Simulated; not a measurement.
The system is CuPd.

```
Pd Cu
1.0
     1.35458    0.78207    4.21895
    -1.35458    0.78207    4.21895
     0.00000   -1.56413    4.21895
Pd Cu
1 1
Direct
  0.50000 0.50000 0.50000
  0.00000 0.00000 0.00000
```

The cell comes from a database or a generator and needn't be the stable form of this composition.

| Property | Result |
| --- | --- |
| Program | unnamed code |
| Task | relaxation of cell and atoms |
| Functional | PBEsol0 |
| Potentials or basis | built-in PAW |
| Cutoff | 420 eV (not typed: the program's choice for these potentials) |
| k mesh | 6 × 6 × 6 |
| Occupations | fermi-dirac, width 0.05 eV |
| Spin | no spin polarisation |

At the start: volume 13.41 Å³/atom.

Question: How do energy, volume and symmetry change on relaxing?

Answer: It ends after 7 steps and the volume is 13.05 Å³/atom (-2.7 %); space group R-3m (No. 166, to 0.05 Å).

The path:
| step | energy change (eV) | largest force (eV/Å) | volume (Å³) |
| --- | --- | --- | --- |
| 1 | 0.0000 | 0.0000 | 26.82 |
| 2 | -0.0152 | 0.0000 | 26.05 |
| 3 | -0.0152 | 0.0000 | 26.09 |
| 4 | -0.0152 | 0.0000 | 26.10 |
| 5 | -0.0137 | 0.0000 | 26.10 |
| 6 | -0.0137 | 0.0000 | 26.10 |
| 7 | -0.0137 | 0.0000 | 26.10 |

Final structure:
```yaml
crystal:
  lattice:
    - [1.33505, 0.77079, 4.22787]
    - [-1.33505, 0.77079, 4.22787]
    - [0.00000, -1.54159, 4.22787]
  atoms:
    - { symbol: Pd, position: [0.50000, 0.50000, 0.50000] }
    - { symbol: Cu, position: [0.00000, 0.00000, 0.00000] }
```

Caveat: the k mesh is coarse (spacing up to 0.45 Å⁻¹), so the values aren't converged, least of all with exact exchange; the plane-wave basis is chosen anew once the cell has moved, so the energies of steps on either side of that aren't comparable; the PAW data sets come from PBE, with cores solved anew for the run's functional, which leaves a small shift of forces and pressure.

Run time: the PBEsol0 cell relaxation behind this (2 atoms in its input) took 7.1 min of wall time on one NVIDIA H100 GPU, with 2 threads of AMD EPYC 7R13 (Zen 3). The host was shared, and the program was a development build.
